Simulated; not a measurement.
# LaAs2Ru2 under changes of volume

One of the cells (19.100 Å³/atom); the others are scaled copies at fixed shape and fractional positions:

```
La Ru As
1.0
    -2.09034    2.09034    5.46388
     2.09034   -2.09034    5.46388
     2.09034    2.09034   -5.46388
La Ru As
1 2 2
Direct
  0.00000 0.00000 0.00000
  0.25000 0.75000 0.50000
  0.75000 0.25000 0.50000
  0.63769 0.63769 0.00000
  0.36231 0.36231 0.00000
```

The cell is a database's computed one.

* Program: an electronic-structure code
* Functional: PBEsol
* Potentials or basis: built-in PAW
* Cutoff: 420 eV (not typed: the program's choice for these potentials)
* k mesh: 9 × 9 × 9
* Occupations: fermi-dirac, width 0.05 eV
* Spin: no spin polarisation

```tsv
volume (Å³/atom)	energy over the lowest point (meV/atom)	pressure (GPa)	largest force (eV/Å)
17.954	13.32	6.5	0.902
18.336	?	?	?
18.718	0.00	-0.6	0.334
19.100	5.12	-3.6	0.086
19.482	16.94	-6.2	0.140
19.864	34.70	-8.6	0.348
20.246	57.73	-10.7	0.538
```

Question: What does the run at 18.336 Å³/atom give?

Answer: Energy over the lowest point 2.42 meV/atom; pressure 2.7 GPa; largest force 0.606 eV/Å.

Worked out: A Birch-Murnaghan fit of order 3 (a polynomial in V^(-2/3)) to the other rows has its minimum at 18.64 Å³/atom with B0 = V·E''(V) = 158 GPa and B' = 4.8 at fixed shape and positions, which overstates the stiffness. It gives 2.41 meV/atom at 18.336 Å³/atom, against the run's 2.42, and -dE/dV = 2.7 GPa, against 2.7.

Energies are extrapolated to zero smearing.

Caveats: the PAW data sets come from PBE, with cores solved anew for the run's functional, which leaves a small shift of forces and pressure.

Timing: 7 timed runs behind this (PBEsol single point; inputs of 5 atoms) needed 10 to 14 s of wall time each (median 12 s), on one thread of Intel Xeon at 2.3 GHz. Launch command: `dft run input.yaml --threads 1 --pin off --max-ram 3584MiB --backend cpu --events-out ev --progress --plain --runs-dir out`. The hosts were shared, so the times are rough. The program was a development build.
